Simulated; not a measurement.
TiNi:

```xyz
4
Lattice="3.8219 0.0000 0.0000 0.0000 3.8219 0.0000 0.0000 0.0000 3.6362" Properties=species:S:1:pos:R:3 pbc="T T T"
Ni    0.0000    0.0000    0.0000
Ni    1.9110    1.9110    0.0000
Ti    1.9110    0.0000    1.8879
Ti    0.0000    1.9110    1.7483
```

The cell comes from a database or a generator and needn't be the stable form of this composition.

Base run:

```yaml
Program: an electronic-structure code
Functional: r2SCAN
Potentials_or_basis: all-electron LAPW, scalar-relativistic
Cutoff: 258 eV (chosen from the basis error)
Basis_error_allowed: 0.002 eV/atom
k_mesh: 7 × 7 × 7
Occupations: fermi-dirac, width 0.05 eV
Spin: collinear spin, ferromagnetic start
Starting_moments: "[1.0, 1.0, 1.0, 1.0] μB"
```

Its results: pressure -1.4 GPa; net moment 1.25 μB per cell; largest force 0.192 eV/Å.

**Question.** The run is repeated on the same cell with these changes: functional from r2SCAN to PBEsol. What comes out?

**Answer.** Pressure -5.2 GPa; net moment 0.00 μB per cell; largest force 0.099 eV/Å.

Caveats: the starting moments weren't kept (some runs).

Wall times with 4 atoms in the input: PBEsol band structure, 34 s; r2SCAN band structure, 44 s. They ran on 4 threads of Arm Neoverse V1. This isn't a like-for-like benchmark. The hosts were shared with other jobs. The program was a development build.
